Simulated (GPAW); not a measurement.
# Ge (Cmcm) in GPAW: notebook

One crystal, Ge, is run at these levels: PBEsol+D3(BJ)+ATM, PBEsol+D4; tasks: relaxation of cell and atoms.

Program: GPAW 26.7.0. These are calculated values, not measurements. Logs are shortened: lines on timing, memory, paths and dates and some standing lists are left out, and cuts for length are marked. The log counts tension as positive stress, the text compression.

## (1) Starting point

It takes space group Cmcm (No. 63, orthorhombic). The conventional cell has a = 2.976 Å, b = 5.189 Å, c = 4.728 Å, α = 90.00°, β = 90.00°, γ = 90.00°. Around Ge (site symmetry m2m) lie 12 Ge at 2.92 to 2.99 Å.

This isn't the form of Ge at room conditions, which is diamond.

## (2) Relaxation of cell and atoms, PBEsol+D3(BJ)+ATM

File run.py:

```python
from ase import Atoms
from ase.calculators.mixing import SumCalculator
from ase.filters import FrechetCellFilter
from ase.io import write
from ase.optimize import BFGS
from dftd3.ase import DFTD3
from gpaw import GPAW, PW, setup_paths

setup_paths.insert(0, '.')

atoms = Atoms(['Ge', 'Ge'],
              cell=[[1.488052925, -2.59468961, 0.0],
                    [1.488052925, 2.59468961, 0.0],
                    [0.0, 0.0, 4.72759579]],
              scaled_positions=[[0.33344663, 0.66655337, 0.25],
                                [0.66655337, 0.33344663, 0.75]],
              pbc=True)

calc = GPAW(mode=PW(600),
            xc='PBEsol',
            kpts={'size': (10, 10, 6), 'gamma': True},
            occupations={'name': 'fermi-dirac', 'width': 0.05},
            nbands=11,
            convergence={'density': 1e-05, 'forces': 0.0001},
            maxiter=150,
            txt='gpaw.txt')
atoms.calc = SumCalculator([calc, DFTD3(damping='d3bj', params_tweaks=dict(method='pbesol', atm=True))])
opt = BFGS(FrechetCellFilter(atoms), trajectory='relax.traj', logfile='-')
done = opt.run(fmax=0.02, steps=60)
calc.write('gs.gpw')
write('result.traj', atoms)
print('Converged:', done)
print('Cell:', atoms.cell.cellpar().round(4))
print('Volume:', round(atoms.get_volume(), 4))
print(atoms.get_scaled_positions().round(5))
```

Potentials or basis: PAW data sets generated in the run's folder for this functional, pw.

Started as:

```console
gpaw-setup -f PBEsol Ge
OMP_NUM_THREADS=1 python run.py
```

gpaw.txt:

```text
__  _  _
 | _ |_)|_||  |
 |__||  | ||/\| - 26.7.0

Input parameters:
  mode=PW(ecut=600.0),
  convergence={'density': 1e-05, 'forces': 0.0001},
  kpts=MonkhorstPack(size=(10, 10, 6), gamma=True),
  maxiter=150,
  nbands=11,
  occupations=Occupations(name='fermi-dirac', width=0.05),
  xc=XC(name='PBEsol')

Diagonalizing LCAO Hamiltonian
Converting LCAO to pw mode

       Ge

         Ge

Atoms  # Å, Bohr magnetons
|   | symbol |        x |         y |        z |    initial magnetic moments |
|---|--------|----------|-----------|----------|-----------------------------|
| 0 |     Ge | 1.488053 |  0.864309 | 1.181899 | ( 0.0000,  0.0000,  0.0000) |
| 1 |     Ge | 1.488053 | -0.864309 | 3.545697 | ( 0.0000,  0.0000,  0.0000) |

Unit cell  # Å
| periodic |        x |         y |        z |  lengths |     angles |
|----------|----------|-----------|----------|----------|------------|
|      yes | 1.488053 | -2.594690 | 0.000000 | 2.991106 |  90.000000 |
|      yes | 1.488053 |  2.594690 | 0.000000 | 2.991106 |  90.000000 |
|      yes | 0.000000 |  0.000000 | 4.727596 | 4.727596 | 120.331510 |

Number of symmetries: 4
Symmetry operations  # r_c * U_cc + t_c -> r_c
|   | kind |            matrix            |
|---|------|------------------------------|
| 0 |  E   |  1, 0, 0,  0, 1, 0,  0, 0, 1 |
| 1 |  C2  |  0, 1, 0,  1, 0, 0,  0, 0,-1 |
| 2 |  σ   |  0,-1, 0, -1, 0, 0,  0, 0, 1 |
| 3 |  i   | -1, 0, 0,  0,-1, 0,  0, 0,-1 |

BZ-sampling:
  Number of BZ points: 600
  Number of IBZ points: 172

  Monkhorst-Pack size: [10, 10, 6]
  Monkhorst-Pack shift: [0.05, 0.05, 0.08333333333333333]
[... 102 lines left out ...]
SCF iterations
|iter     | |      energy | eigst |  dens |force |
|---------|-|-------------|-------|-------|------|
|iter:   1| |   -9.382639 | -0.58 |       |      |
|iter:   2| |   -9.379989 | -3.05 | -1.28 |      |
|iter:   3| |   -9.354067 | -3.48 | -1.31 |      |
|iter:   4| |   -9.352275 | -4.28 | -1.92 |      |
|iter:   5| |   -9.352260c| -5.47 | -3.10 |      |
|iter:   6| |   -9.352258c| -6.54 | -3.54 |      |
|iter:   7| |   -9.352258c| -7.91c| -4.50 |      |
|iter:   8| |   -9.352258c| -8.87c| -4.94 |      |
|iter:   9| |   -9.352258c| -9.68c| -5.58c|      |
|iter:  10| |   -9.352258c|-10.69c| -6.32c|-5.86c|

Converged in 10 steps
Energy contributions relative to reference atoms: (reference = -114111.519876)

Energy contributions:
  Kinetic:          16.330774
  Coulomb:         -14.515083
  Zero:             -0.012457
  External:          0.000000
  Xc:              -11.151258
  Entropy:          -0.008468
  Spinorbit:         0.000000
  ----------------------------
  Free energy:      -9.356492
  Extrapolated:     -9.352258

dipole moment: (0.000185, 0.000000, 0.000294)  # |e|*Ang

Fermi level: 8.125
Eigenvalues  # (at kpt = [0.000, 0.000, 0.000])
| band index |      eig [eV] | occ [0-2] |
|------------|---------------|-----------|
|          0 |        -5.222 |     2.000 |
|          1 |         0.650 |     2.000 |
|          2 |         2.602 |     2.000 |
|          3 |        14.764 |     0.000 |
|          4 |        14.878 |     0.000 |
|          5 |        16.829 |     0.000 |
|          6 |        16.946 |     0.000 |
|          7 |        18.264 |     0.000 |
|          8 |        19.470 |     0.000 |
|          9 |        21.052 |     0.000 |
|         10 |        22.127 |     0.000 |

No gap
No difference between direct/indirect transitions

Stress tensor  # eV/Ang^3
|        x |        y |         z |
|----------|----------|-----------|
| 0.004513 | 0.000000 |  0.000000 |
| 0.000000 | 0.003102 |  0.000000 |
| 0.000000 | 0.000000 | -0.011012 |

Forces  # eV/Ang
|       x |        y |        z |
|---------|----------|----------|
| 0.00000 | -0.00069 | -0.00000 |  # Ge   0
| 0.00000 |  0.00069 |  0.00000 |  # Ge   1

Interpolating wave functions to new cell

       Ge

         Ge

Atoms  # Å, Bohr magnetons
|   | symbol |        x |         y |        z |    initial magnetic moments |
|---|--------|----------|-----------|----------|-----------------------------|
| 0 |     Ge | 1.483885 |  0.862035 | 1.180970 | ( 0.0000,  0.0000,  0.0000) |
| 1 |     Ge | 1.483885 | -0.862035 | 3.542909 | ( 0.0000,  0.0000,  0.0000) |
[... 154 lines left out ...]
Fermi level: 8.202
Eigenvalues  # (at kpt = [0.000, 0.000, 0.000])
| band index |      eig [eV] | occ [0-2] |
|------------|---------------|-----------|
|          0 |        -5.199 |     2.000 |
|          1 |         0.691 |     2.000 |
|          2 |         2.634 |     2.000 |
|          3 |        14.907 |     0.000 |
|          4 |        15.026 |     0.000 |
|          5 |        16.975 |     0.000 |
|          6 |        17.097 |     0.000 |
|          7 |        18.378 |     0.000 |
|          8 |        19.630 |     0.000 |
|          9 |        21.139 |     0.000 |
|         10 |        22.195 |     0.000 |

No gap
No difference between direct/indirect transitions

Stress tensor  # eV/Ang^3
|        x |         y |         z |
|----------|-----------|-----------|
| 0.001473 |  0.000000 |  0.000000 |
| 0.000000 | -0.000377 |  0.000000 |
| 0.000000 |  0.000000 | -0.013637 |

Forces  # eV/Ang
|       x |        y |        z |
|---------|----------|----------|
| 0.00000 | -0.00085 | -0.00001 |  # Ge   0
| 0.00000 |  0.00085 |  0.00001 |  # Ge   1

Interpolating wave functions to new cell

       Ge

         Ge

Atoms  # Å, Bohr magnetons
|   | symbol |        x |         y |        z |    initial magnetic moments |
|---|--------|----------|-----------|----------|-----------------------------|
| 0 |     Ge | 1.461520 |  0.850231 | 1.177483 | ( 0.0000,  0.0000,  0.0000) |
| 1 |     Ge | 1.461520 | -0.850231 | 3.532452 | ( 0.0000,  0.0000,  0.0000) |
[... 566 lines left out ...]
No gap
No difference between direct/indirect transitions

Stress tensor  # eV/Ang^3
|         x |         y |         z |
|-----------|-----------|-----------|
| -0.019779 |  0.000000 |  0.000000 |
|  0.000000 | -0.022988 |  0.000000 |
|  0.000000 |  0.000000 | -0.012722 |

Forces  # eV/Ang
|        x |        y |        z |
|----------|----------|----------|
|  0.00000 | -0.01142 |  0.00000 |  # Ge   0
| -0.00000 |  0.01142 | -0.00000 |  # Ge   1

Interpolating wave functions to new cell

       Ge

        Ge

Atoms  # Å, Bohr magnetons
|   | symbol |        x |         y |        z |    initial magnetic moments |
|---|--------|----------|-----------|----------|-----------------------------|
| 0 |     Ge | 1.451996 |  0.848621 | 1.190270 | ( 0.0000,  0.0000,  0.0000) |
| 1 |     Ge | 1.451996 | -0.848621 | 3.570811 | ( 0.0000,  0.0000,  0.0000) |

Unit cell  # Å
| periodic |        x |         y |         z |  lengths |     angles |
|----------|----------|-----------|-----------|----------|------------|
|      yes | 1.451996 | -2.550194 | -0.000000 | 2.934583 |  89.999998 |
|      yes | 1.451996 |  2.550194 |  0.000000 | 2.934583 |  90.000002 |
|      yes | 0.000000 |  0.000000 |  4.761081 | 4.761081 | 120.688483 |
[... 307 lines left out ...]
convergence criteria:
- Maximum integral of absolute [dens]ity change: 1e-05 electrons / valence electron
- Maximum change in the atomic [forces] across last 2 cycles: 0.0001 eV/Ang OR
Maximum error relative to the maximum force is below inf
- Maximum [total energy] change in last 3 cyles: 0.0005 eV / valence electron
- Maximum integral of absolute [eigenst]ate change: 4e-08 eV^2 / valence electron
maximum number of iterations: 150

SCF iterations
|iter     | |      energy | eigst |  dens |force |
|---------|-|-------------|-------|-------|------|
|iter:   1| |   -9.347181 | -4.43 |       |      |
|iter:   2| |   -9.347178 | -7.59c| -2.86 |      |
|iter:   3| |   -9.347150c| -6.37 | -2.89 |      |
|iter:   4| |   -9.347149c| -7.53c| -3.61 |      |
|iter:   5| |   -9.347149c| -8.43c| -4.51 |      |
|iter:   6| |   -9.347149c| -9.14c| -5.25c|      |
|iter:   7| |   -9.347149c| -9.78c| -6.08c|-4.44c|

Converged in 7 steps
Energy contributions relative to reference atoms: (reference = -114111.519876)

Energy contributions:
  Kinetic:          19.708526
  Coulomb:         -17.156311
  Zero:             -0.013145
  External:          0.000000
  Xc:              -11.882741
  Entropy:          -0.006957
  Spinorbit:         0.000000
  ----------------------------
  Free energy:      -9.350627
  Extrapolated:     -9.347149
[... 557 lines left out ...]
convergence criteria:
- Maximum integral of absolute [dens]ity change: 1e-05 electrons / valence electron
- Maximum change in the atomic [forces] across last 2 cycles: 0.0001 eV/Ang OR
Maximum error relative to the maximum force is below inf
- Maximum [total energy] change in last 3 cyles: 0.0005 eV / valence electron
- Maximum integral of absolute [eigenst]ate change: 4e-08 eV^2 / valence electron
maximum number of iterations: 150

SCF iterations
|iter     | |      energy | eigst |  dens |force |
|---------|-|-------------|-------|-------|------|
|iter:   1| |   -9.347432 | -3.63 |       |      |
|iter:   2| |   -9.347418 | -6.41 | -2.54 |      |
|iter:   3| |   -9.347323c| -5.78 | -2.57 |      |
|iter:   4| |   -9.347320c| -6.89 | -3.25 |      |
|iter:   5| |   -9.347320c| -8.12c| -4.23 |      |
|iter:   6| |   -9.347320c| -8.73c| -4.75 |      |
|iter:   7| |   -9.347320c| -9.64c| -6.00c|      |
|iter:   8| |   -9.347320c|-10.34c| -6.36c|-4.48c|

Converged in 8 steps
Energy contributions relative to reference atoms: (reference = -114111.519876)

Energy contributions:
  Kinetic:          19.754756
  Coulomb:         -17.187747
  Zero:             -0.013144
  External:          0.000000
  Xc:              -11.898096
  Entropy:          -0.006177
  Spinorbit:         0.000000
  ----------------------------
  Free energy:      -9.350408
  Extrapolated:     -9.347320

dipole moment: (0.000180, -0.000000, 0.000297)  # |e|*Ang

Fermi level: 8.647
Eigenvalues  # (at kpt = [0.000, 0.000, 0.000])
| band index |      eig [eV] | occ [0-2] |
|------------|---------------|-----------|
|          0 |        -5.089 |     2.000 |
|          1 |         0.632 |     2.000 |
|          2 |         2.715 |     2.000 |
|          3 |        15.721 |     0.000 |
|          4 |        16.190 |     0.000 |
|          5 |        17.746 |     0.000 |
|          6 |        18.173 |     0.000 |
|          7 |        18.516 |     0.000 |
[... 7 lines left out ...]
Stress tensor  # eV/Ang^3
|         x |         y |         z |
|-----------|-----------|-----------|
| -0.018940 |  0.000000 |  0.000000 |
|  0.000000 | -0.018588 | -0.000000 |
|  0.000000 | -0.000000 | -0.017111 |

Forces  # eV/Ang
|       x |        y |        z |
|---------|----------|----------|
| 0.00000 | -0.01492 |  0.00002 |  # Ge   0
| 0.00000 |  0.01492 | -0.00002 |  # Ge   1

# Writing to gs.gpw (mode='')
```

Run time: 5.3 min. Hardware: 1 thread of Arm Neoverse V1, shared host; peak memory 0.3 GiB.

Results:

```
Free energy                            : -10.0118 eV
Relaxed volume                         : 17.61 Å³/atom
Relaxed cell                           : a = 2.938 Å, b = 2.938 Å, c = 4.768 Å, α = 90.00°, β = 90.00°, γ = 121.14°
Space group after relaxing (to 0.05 Å) : Cmcm (No. 63)
Energy gained by relaxing              : 8.8 meV/atom
Ionic steps                            : 10
Pressure after relaxing                : 0.0 GPa
Largest force after relaxing           : 0.015 eV/Å
Band gap on the k mesh                 : none (metal or under the smearing width)
Dispersion energy per atom             : -0.331 eV
```

Forces in eV/Å, atoms in the order of the input:
```
Ge   0.000 -0.015  0.000
Ge   0.000  0.015  0.000
```

Step by step:
```tsv
step	energy change (eV)	largest force (eV/Å)	pressure (GPa)	volume (Å³)
1	0.0000	0.0007	-2.54	36.51
2	-0.0038	0.0009	-2.09	36.28
3	-0.0131	0.0043	0.42	35.14
4	-0.0138	0.0052	0.43	35.13
5	-0.0161	0.0115	0.05	35.20
6	-0.0168	0.0106	-0.02	35.26
7	-0.0169	0.0110	-0.02	35.25
8	-0.0170	0.0121	-0.01	35.24
9	-0.0174	0.0139	0.00	35.23
10	-0.0175	0.0151	0.01	35.23
```

Final structure:
```
CELL_PARAMETERS angstrom
1.44357 -2.55896 0.00000
1.44357 2.55896 0.00000
0.00000 0.00000 4.76799
ATOMIC_POSITIONS crystal
Ge 0.33428 0.66572 0.25000
Ge 0.66572 0.33428 0.75000
```

Caveat: the real-space grid changes only in steps as the cell moves; pairwise dispersion overbinds metals, which lowers pressure and volume.

## (3) Relaxation of cell and atoms, PBEsol+D4

Edit run.py of step 2 so:

```diff
@@ -5,3 +5,3 @@
 from ase.optimize import BFGS
-from dftd3.ase import DFTD3
+from dftd4.ase import DFTD4
 from gpaw import GPAW, PW, setup_paths
@@ -26,3 +26,3 @@
             txt='gpaw.txt')
-atoms.calc = SumCalculator([calc, DFTD3(damping='d3bj', params_tweaks=dict(method='pbesol', atm=True))])
+atoms.calc = SumCalculator([calc, DFTD4(method='pbesol')])
 opt = BFGS(FrechetCellFilter(atoms), trajectory='relax.traj', logfile='-')
```

Potentials or basis: PAW data sets generated in the run's folder for this functional, pw.

Started as:

```console
gpaw-setup -f PBEsol Ge
OMP_NUM_THREADS=1 python run.py
```

Run time: 5.6 min. Hardware: 1 thread of Arm Neoverse V1, shared host; peak memory 0.3 GiB.

It converged, with:

```yaml
Free_energy: -9.8251 eV
Relaxed_volume: 17.82 Å³/atom
Relaxed_cell: a = 2.952 Å, b = 2.952 Å, c = 4.778 Å, α = 90.00°, β = 90.00°, γ = 121.13°
Space_group_after_relaxing_to_0.05_Å: Cmcm (No. 63)
Energy_gained_by_relaxing: 6.0 meV/atom
Ionic_steps: 11
Pressure_after_relaxing: -0.1 GPa
Largest_force_after_relaxing: 0.013 eV/Å
Band_gap_on_the_k_mesh: none (metal or under the smearing width)
Dispersion_energy_per_atom: -0.234 eV
```

Forces in eV/Å, atoms in the order of the input:
```
Ge   0.000 -0.013  0.000
Ge   0.000  0.013  0.000
```

Stress tensor (GPa, compression positive):
```
-0.02  0.00  0.00
 0.00 -0.14  0.00
 0.00  0.00 -0.09
```

The path:
| step | energy change (eV) | largest force (eV/Å) | pressure (GPa) | volume (Å³) |
| --- | --- | --- | --- | --- |
| 1 | 0.0000 | 0.0007 | -1.74 | 36.51 |
| 2 | -0.0021 | 0.0008 | -1.43 | 36.35 |
| 3 | -0.0084 | 0.0043 | 0.46 | 35.47 |
| 4 | -0.0090 | 0.0054 | 0.52 | 35.44 |
| 5 | -0.0110 | 0.0100 | 0.31 | 35.47 |
| 6 | -0.0112 | 0.0094 | 0.09 | 35.57 |
| 7 | -0.0113 | 0.0096 | -0.03 | 35.62 |
| 8 | -0.0114 | 0.0100 | -0.11 | 35.65 |
| 9 | -0.0117 | 0.0111 | -0.21 | 35.69 |
| 10 | -0.0119 | 0.0123 | -0.20 | 35.69 |
| 11 | -0.0120 | 0.0129 | -0.08 | 35.63 |

Final structure:
```
Ge
1.0
     1.45059   -2.57064    0.00000
     1.45059    2.57064    0.00000
     0.00000    0.00000    4.77799
Ge
2
Direct
  0.33433 0.66567 0.25000
  0.66567 0.33433 0.75000
```

Levels at points of the mesh, in eV from the Fermi level:
| k point | band 2 | band 3 | band 4 | band 5 | band 6 | band 7 |
| --- | --- | --- | --- | --- | --- | --- |
| (0.00, 0.00, 0.00) | -7.95 | -5.84 | 6.97 | 7.42 | 8.99 | 9.39 |
| (0.00, 0.00, 0.50) | -11.99 | 1.39 | 1.39 | 8.09 | 8.09 | 8.51 |
| (0.50, 0.00, 0.00) | -7.13 | -2.43 | -1.58 | -0.92 | 1.36 | 2.61 |
| (0.50, 0.00, 0.50) | -6.94 | -5.09 | -5.09 | 4.22 | 4.22 | 4.97 |
| (0.50, 0.50, 0.00) | -7.31 | -2.58 | -1.67 | -1.12 | 1.20 | 3.16 |
| (0.50, 0.50, 0.50) | -7.20 | -5.19 | -5.19 | 4.78 | 4.78 | 4.98 |

Caveat: the real-space grid changes only in steps as the cell moves; pairwise dispersion overbinds metals, which lowers pressure and volume.
